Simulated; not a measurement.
Structures of BaAs₂Pd₂: which is lowest?

Plane-wave DFT with scalar-relativistic PAW potentials, cutoff 420 eV, Γ-centred meshes chosen by cell and gap, Gaussian smearing with energies taken to zero width. Every cell was relaxed (cell and atoms) in a run of its own, within the symmetry of its start. Functional: PBE+D3(BJ).

Relaxed structures (starts from databases or built by putting these elements on another compound's sites):
A. I4/mmm, 5 atoms in the computed cell, a = 4.458 Å, c = 10.398 Å; sites (symmetry × multiplicity) Ba 4/mmm × 2, As 4mm × 4, Pd -4m2 × 4; start: database
B. P4/mmm, 5 atoms in the computed cell, a = 4.349 Å, c = 5.577 Å; sites (symmetry × multiplicity) Ba 4/mmm × 1, As 4mm × 2, Pd mmm. × 2; start: database

**Question.** Rank them by energy. Could pressure change the order?

**Answer.**
| structure | group | E − E(lowest) (meV/atom) | V (Å³/atom) | gap on mesh (eV) |
| --- | --- | --- | --- | --- |
| A | I4/mmm | 0.0 | 20.67 | 0.00 |
| B | P4/mmm | 5.1 | 21.10 | 0.00 |

A is lowest, 5 meV/atom under B. The lowest is also the densest of these, so pressure wouldn't bring one of the others in at first order. Other structures may lie lower than all of these, and vibrations aren't counted.

Spin-orbit coupling is left out, which matters for the bands of heavy elements.

Of two timed runs behind this (PBE+D3(BJ) cell relaxation; inputs of 5 atoms), the shorter took 2.1 min of wall time and the longer 2.7 min, on 1 to 2 threads of Arm Neoverse V2 (where recorded). Launch command of the longer: `dft run input.yaml --threads 2 --pin off --max-ram 5120MiB --backend cpu --events-out ev --progress --plain --runs-dir out`. Some hosts were shared with other jobs. The program was a development build.
